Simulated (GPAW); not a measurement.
# SmNiC2 (Amm2) in GPAW: single point with PBE

Aim: the single point of SmNiC2 with PBE.

All numbers are computed with GPAW 26.7.0; they aren't measurements. Logs are shortened: lines on timing, memory, paths and dates and some standing lists are left out, and cuts for length are marked. The log counts tension as positive stress, the text compression.

**1. The crystal as given**

Symmetry: Amm2, No. 38, orthorhombic system. The conventional cell has a = 3.755 Å, b = 4.500 Å, c = 6.050 Å, α = 90.00°, β = 90.00°, γ = 90.00°. Sm (site symmetry mm2) is surrounded by 8 C at 2.70 to 2.73 Å and 6 Ni at 3.01 Å. Ni (site symmetry mm2) is surrounded by 4 C at 1.95 to 1.99 Å. C (site symmetry m) has 1 C at 1.36 Å as nearest neighbours.

The cell is a database's computed one.

**2. Single point, PBE, collinear spin, ferromagnetic start**

Input file run.py:

```python
from ase.dft.bandgap import bandgap
from ase.io import read, write
from ase.units import Bohr, GPa
from gpaw import GPAW, PW
from gpaw.elf import elf_from_dft_calculation

atoms = read('POSCAR')
atoms.set_initial_magnetic_moments([5.0, 1.0, 0.0, 0.0])

calc = GPAW(mode=PW(800),
            xc='PBE',
            kpts={'size': (7, 7, 7), 'gamma': True},
            occupations={'name': 'methfessel-paxton', 'order': 0, 'width': 0.019000000000000003},
            nbands=39,
            convergence={'density': 1e-05, 'energy': 1e-05},
            maxiter=150,
            txt='gpaw.txt')
atoms.calc = calc
energy = atoms.get_potential_energy()
forces = atoms.get_forces()
stress = atoms.get_stress()
calc.write('gs.gpw')
write('result.traj', atoms)
print(f'Energy: {energy:.6f} eV')
print('Forces (eV/A):')
print(forces.round(4))
print('Stress (GPa):', (stress / GPa).round(3))
print('Moments:', calc.get_magnetic_moments().round(3))
print('Fermi level:', round(calc.get_fermi_level(), 4), 'eV')
print(f'Gap: {bandgap(calc)[0]:.4f} eV, direct: {bandgap(calc, direct=True)[0]:.4f} eV')

# fields on the real-space grid
write('density.cube', atoms, data=calc.get_pseudo_density() * Bohr**3)
write('potential.cube', atoms, data=calc.get_electrostatic_potential())
write('spin.cube', atoms, data=(calc.get_pseudo_density(spin=0) - calc.get_pseudo_density(spin=1)) * Bohr**3)
write('elf.cube', atoms, data=elf_from_dft_calculation(calc).data)
```

Input file POSCAR:

```
SmNiC2
1.0
    3.7546733400      0.0000000000      0.0000000000
    0.0000000000      2.2501404000      3.0249769100
    0.0000000000     -2.2501404000      3.0249769100
Sm Ni C
1 1 2
Direct
    0.0000000000      0.0004010700      0.0004010700
    0.5000000000      0.6113575600      0.6113575600
    0.5000000000      0.1501371400      0.4531042400
    0.5000000000      0.4531042400      0.1501371400
```

Potentials or basis: GPAW PAW data sets (gpaw-data 1.2.1), pw.

On the command line:

```bash
> OMP_NUM_THREADS=1 python run.py
```

gpaw.txt:

```text
__  _  _
 | _ |_)|_||  |
 |__||  | ||/\| - 26.7.0

Input parameters:
  mode=PW(ecut=800.0),
  convergence={'density': 1e-05, 'energy': 1e-05},
  kpts=MonkhorstPack(size=(7, 7, 7), gamma=True),
  maxiter=150,
  nbands=39,
  occupations=Occupations(name='methfessel-paxton', order=0, width=0.019000000000000003),
  xc=XC(name='PBE')

Diagonalizing LCAO Hamiltonian
Converting LCAO to pw mode

            Ni

           CC

       Sm

Atoms  # Å, Bohr magnetons
|   | symbol |        x |         y |        z |    initial magnetic moments |
|---|--------|----------|-----------|----------|-----------------------------|
| 0 |     Sm | 0.000000 |  0.000000 | 0.002426 | ( 0.0000,  0.0000,  5.0000) |
| 1 |     Ni | 1.877337 |  0.000000 | 3.698685 | ( 0.0000,  0.0000,  1.0000) |
| 2 |      C | 1.877337 | -0.681719 | 1.824791 | ( 0.0000,  0.0000,  0.0000) |
| 3 |      C | 1.877337 |  0.681719 | 1.824791 | ( 0.0000,  0.0000,  0.0000) |

Unit cell  # Å
| periodic |        x |         y |        z |  lengths |    angles |
|----------|----------|-----------|----------|----------|-----------|
|      yes | 3.754673 |  0.000000 | 0.000000 | 3.754673 | 73.287706 |
|      yes | 0.000000 |  2.250140 | 3.024977 | 3.770095 | 90.000000 |
|      yes | 0.000000 | -2.250140 | 3.024977 | 3.770095 | 90.000000 |

Number of symmetries: 4
Symmetry operations  # r_c * U_cc + t_c -> r_c
|   | kind |            matrix            |
|---|------|------------------------------|
| 0 |  E   |  1, 0, 0,  0, 1, 0,  0, 0, 1 |
| 1 |  σ   |  1, 0, 0,  0, 0, 1,  0, 1, 0 |
| 2 |  σ   | -1, 0, 0,  0, 1, 0,  0, 0, 1 |
| 3 |  C2  | -1, 0, 0,  0, 0, 1,  0, 1, 0 |

BZ-sampling:
  Number of BZ points: 343
  Number of IBZ points: 64

  Monkhorst-Pack size: [7, 7, 7]
  Monkhorst-Pack shift: [0, 0, 0]

K-points  # in reciprocal-cell coordinates
|     |                                coordinates |     weight |
|-----|--------------------------------------------|------------|
|   0 | (  0.00000000,   0.00000000,   0.00000000) | 0.00291545 |
|   1 | (  0.00000000,   0.14285714,  -0.14285714) | 0.00583090 |
|   2 | (  0.00000000,   0.14285714,   0.00000000) | 0.01166181 |
|   3 | (  0.00000000,   0.14285714,   0.14285714) | 0.00583090 |
|   4 | (  0.00000000,   0.28571429,  -0.28571429) | 0.00583090 |
|   5 | (  0.00000000,   0.28571429,  -0.14285714) | 0.01166181 |
|   6 | (  0.00000000,   0.28571429,   0.00000000) | 0.01166181 |
|   7 | (  0.00000000,   0.28571429,   0.14285714) | 0.01166181 |
|   8 | (  0.00000000,   0.28571429,   0.28571429) | 0.00583090 |
|   9 | (  0.00000000,   0.42857143,  -0.42857143) | 0.00583090 |
| ... |                                            |            |
|  63 | (  0.42857143,   0.42857143,   0.42857143) | 0.01166181 |

Plane wave coefficients: 2651
Cutoff: 800.0 eV

Spin-components: 2 (collinear spins)
Bands:           39
Projectors:      24
Spin-degeneracy: 1
Datatype:        complex128

Parallelization:
  kpt:    1
  domain: 1
  band:   1

Density:
  Valence electrons: 40.0
  Components: 2
  Grid points: [25 25 25]
  Charge: 0.0  # |e|

Potential:
  Grid points: [25 25 25]

species:
  Sm:
    name:    Samarium
    Z:       62.0
    valence: 16
    core:    46
    charge:  0.0  # [|e|]
    compensation charges:
      type: gauss
      rc: 0.35  # [Å]
      lmax: 2
    cutoffs:
      filter: 1.17  # [Å]
      core: 1.94  # [Å]
    projectors
    | kind |    occ | energy [eV] | rcut [Å] |
    |------|--------|-------------|----------|
    |   5s |  2.000 |     -43.270 |    1.164 |
    |   6s |  2.000 |      -3.583 |    1.164 |
    |   5p |  6.000 |     -23.232 |    1.164 |
    |   6p |  0.000 |      -1.208 |    1.164 |
    |   5d |  0.000 |      -1.682 |    1.164 |
    |   4f |  6.000 |      -2.465 |    1.164 |
    |    d |        |      25.529 |    1.164 |
    |    f |        |      24.746 |    1.164 |

    Using partial waves for Sm as LCAO basis

  Ni:
    name:    Nickel
    Z:       28.0
    valence: 16
    core:    12
    charge:  0.0  # [|e|]
    compensation charges:
      type: gauss
      rc: 0.36  # [Å]
      lmax: 2
    cutoffs:
      filter: 2.14  # [Å]
      core: 1.98  # [Å]
    projectors
    | kind |    occ | energy [eV] | rcut [Å] |
    |------|--------|-------------|----------|
    |   4s |  2.000 |      -5.642 |    1.164 |
    |   3p |  6.000 |     -71.394 |    1.207 |
    |   4p |  0.000 |      -1.226 |    1.207 |
    |   3d |  8.000 |      -8.875 |    1.138 |
    |    s |        |      21.570 |    1.164 |
    |    d |        |      18.337 |    1.138 |

    Using partial waves for Ni as LCAO basis

  C:
    name:    Carbon
    Z:       6.0
    valence: 4
    core:    2
    charge:  0.0  # [|e|]
    compensation charges:
      type: gauss
      rc: 0.20  # [Å]
      lmax: 2
    cutoffs:
      filter: 1.14  # [Å]
      core: 1.14  # [Å]
    projectors
    | kind |    occ | energy [eV] | rcut [Å] |
    |------|--------|-------------|----------|
    |   2s |  2.000 |     -13.751 |    0.635 |
    |   2p |  2.000 |      -5.284 |    0.635 |
    |    s |        |      13.461 |    0.635 |
    |    p |        |      21.927 |    0.635 |
    |    d |        |       0.000 |    0.635 |

    Using partial waves for C as LCAO basis

Reference energy: -327161.024396  # eV

eigensolver:
  PPCG
  Converge bands: occupied
  niter=2

density mixing:
  MSR1-Mixer
  Pratt-step length: 0.05
  Maximum mixing coefficient: 0.75
  Old densities: 10
  SVD Regularization: 0.005
  Good broyden scale: 1.0
  Trust region scale: 1.0
  Backstep threshold: 4.0
  History deletion threshold: 6.0
  Fourier metric: weight=20.0, sigma=0.015

occupation numbers:
  Methfessel-Paxton:
    width: 0.0190  # eV
    order: 0

poisson solver:
  ecut: 6400.0  # eV

xc functional:
  name: PBE with 2 nearest neighbor stencil

convergence criteria:
- Maximum integral of absolute [dens]ity change: 1e-05 electrons / valence electron
- Maximum [total energy] change in last 3 cyles: 1e-05 eV / valence electron
- Maximum integral of absolute [eigenst]ate change: 4e-08 eV^2 / valence electron
maximum number of iterations: 150

SCF iterations
|iter     | |      energy | eigst |  dens |  magmom |
|---------|-|-------------|-------|-------|---------|
|iter:   1| |  -52.119175 | +0.49 |       |  +6.0086|
|iter:   2| |  -35.081661 | -0.68 | -0.40 |  +5.7327|
|iter:   3| |  -34.688368 | -2.40 | -0.92 |  +5.7565|
|iter:   4| |  -34.442955 | -2.37 | -1.10 |  +5.7695|
|iter:   5| |  -34.316011 | -2.29 | -1.12 |  +5.8218|
|iter:   6| |  -34.410653 | -2.56 | -1.32 |  +5.8283|
|iter:   7| |  -34.445120 | -2.66 | -1.48 |  +5.8068|
|iter:   8| |  -34.437643 | -3.44 | -1.64 |  +5.8089|
|iter:   9| |  -34.442947 | -4.12 | -1.94 |  +5.8143|
|iter:  10| |  -34.441448 | -4.55 | -1.99 |  +5.8194|
|iter:  11| |  -34.443270 | -4.02 | -2.21 |  +5.8396|
|iter:  12| |  -34.443487 | -5.07 | -2.62 |  +5.8424|
|iter:  13| |  -34.443690 | -5.19 | -2.95 |  +5.8418|
|iter:  14| |  -34.443680c| -6.20 | -3.26 |  +5.8392|
|iter:  15| |  -34.443669c| -6.85 | -3.48 |  +5.8381|
|iter:  16| |  -34.443669c| -7.57c| -3.93 |  +5.8374|
|iter:  17| |  -34.443669c| -8.16c| -4.08 |  +5.8370|
|iter:  18| |  -34.443669c| -7.80c| -4.35 |  +5.8368|
|iter:  19| |  -34.443669c| -7.69c| -4.64 |  +5.8367|
|iter:  20| |  -34.443669c| -8.13c| -5.08c|  +5.8367|

Converged in 20 steps
Energy contributions relative to reference atoms: (reference = -327161.024396)

Energy contributions:
  Kinetic:           4.268172
  Coulomb:          -4.656606
  Zero:              0.894616
  External:          0.000000
  Xc:              -34.948110
  Entropy:          -0.003481
  Spinorbit:         0.000000
  ----------------------------
  Free energy:     -34.445409
  Extrapolated:    -34.443669

dipole moment: (-21.660917, 0.000000, -38.008508)  # |e|*Ang

Total magnetic moment: (0.000000, 0.000000, 5.836708)

Local magnetic moments
|        x |        y |         z |
|----------|----------|-----------|
| 0.000000 | 0.000000 |  5.380272 |  # Sm   0
| 0.000000 | 0.000000 |  0.003133 |  # Ni   1
| 0.000000 | 0.000000 | -0.004414 |  # C    2
| 0.000000 | 0.000000 | -0.004414 |  # C    3

Fermi level: 10.265
Eigenvalues  # (at kpt = [0.000, 0.000, 0.000])
| band index |      eig [eV] | occ [0-1] |      eig [eV] | occ [0-1] |
|------------|---------------|-----------|---------------|-----------|
|          0 |       -54.040 |     1.000 |       -54.053 |     1.000 |
|        ... |               |           |               |           |
|         12 |         6.980 |     1.000 |         7.211 |     1.000 |
|         13 |         7.765 |     1.000 |         7.851 |     1.000 |
|         14 |         8.043 |     1.000 |         8.145 |     1.000 |
|         15 |         8.549 |     1.000 |         8.843 |     1.000 |
|         16 |         9.412 |     1.000 |         9.446 |     1.000 |
|         17 |         9.910 |     1.000 |        11.145 |     0.000 |
|         18 |        10.082 |     1.000 |        11.706 |     0.000 |
|         19 |        10.089 |     1.000 |        12.078 |     0.000 |
|         20 |        10.181 |     1.000 |        13.642 |     0.000 |
|         21 |        10.226 |     0.998 |        13.841 |     0.000 |
|         22 |        10.265 |     0.479 |        14.005 |     0.000 |
|         23 |        10.363 |     0.000 |        14.103 |     0.000 |
|         24 |        11.123 |     0.000 |        14.210 |     0.000 |
|         25 |        11.555 |     0.000 |        14.367 |     0.000 |
|         26 |        12.838 |     0.000 |        14.630 |     0.000 |
|        ... |               |           |               |           |
|         38 |        26.602 |     0.000 |        26.911 |     0.000 |

No gap
No difference between direct/indirect transitions

Forces  # eV/Ang
|        x |        y |        z |
|----------|----------|----------|
|  0.00000 |  0.00000 | -0.14382 |  # Sm   0
|  0.00000 |  0.00000 | -0.01765 |  # Ni   1
|  0.00000 |  0.46394 |  0.08080 |  # C    2
| -0.00000 | -0.46394 |  0.08080 |  # C    3

Stress tensor  # eV/Ang^3
|         x |         y |         z |
|-----------|-----------|-----------|
| -0.028715 |  0.000000 |  0.000000 |
|  0.000000 | -0.030836 |  0.000000 |
|  0.000000 |  0.000000 | -0.029366 |

# Writing to gs.gpw (mode='')
```

Wall time 3.3 min (1 thread of Intel Xeon 6975P-C (Granite Rapids), shared host); peak memory 0.47 GiB.

What came out:

```yaml
Free_energy: -34.4454 eV
Pressure: 4.7 GPa
Largest_force: 0.471 eV/Å
Band_gap_on_the_k_mesh: none (metal or under the smearing width)
Net_moment: 5.84 μB per cell
Site_moments: Sm +5.38; Ni +0.00; C -0.00 μB
```

Forces in eV/Å, atoms in the order of the input:
```
Sm   0.000  0.000 -0.144
Ni   0.000  0.000 -0.018
C    0.000  0.464  0.081
C    0.000 -0.464  0.081
```

Stress tensor (GPa, compression positive):
```
4.60 0.00 0.00
0.00 4.94 0.00
0.00 0.00 4.70
```

Caveat: one-centre terms of the f shell are cut off; the magnetic or orbital state may not be the lowest; the stock nickel data set gives pressures a few GPa off other programs; spin-orbit coupling is left out, which moves the levels of the heavy elements; without U or exact exchange the f levels are misplaced, which can close gaps and shift moments and volumes. The state reached can hang on the start; a lower one may exist.
